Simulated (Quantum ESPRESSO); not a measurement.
**CuTe: equation of state with PBEsol**

CuTe:

```
Te Cu
1.0
     3.15500    0.00000    0.00000
     0.00000    4.09200    0.00000
     0.00000    0.00000    6.95600
Te Cu
2 2
Direct
  0.50000 0.50000 0.77870
  0.00000 0.00000 0.22130
  0.50000 0.00000 0.54730
  0.00000 0.50000 0.45270
```

```
Program             : Quantum ESPRESSO 7.5
Task                : equation of state
Functional          : PBEsol
Potentials or basis : GBRV 1.5 PBEsol
Cutoff              : 762 eV
Density cutoff      : 6095 eV
k mesh              : 8 × 7 × 4
Occupations         : fermi-dirac, width 0.05 eV
Spin                : no spin polarisation
```

```yaml
Equilibrium_volume: 21.82 Å³/atom
Bulk_modulus_at_fixed_shape_and_positions: 80 GPa
Pressure_derivative_of_the_bulk_modulus: 5.0
```

Energy against volume, from the lowest point:
```csv
volume (Å³/atom),energy (meV/atom)
21.104,5.81
21.553,0.42
22.002,0.00
22.451,3.97
22.900,11.85
23.349,23.16
23.798,37.50
```

All runs of the series together: 14 min on 2 threads of Arm Neoverse V1, on a shared host.

Caveat: the cell was scaled at fixed shape and fractional positions, which overstates the stiffness of a crystal with free parameters, most of all of layers and chains; this functional lacks dispersion, which binds the layers, so the pressure and a relaxed spacing across them are unreliable. The run has no spin-orbit coupling, so splittings on Te are missing.
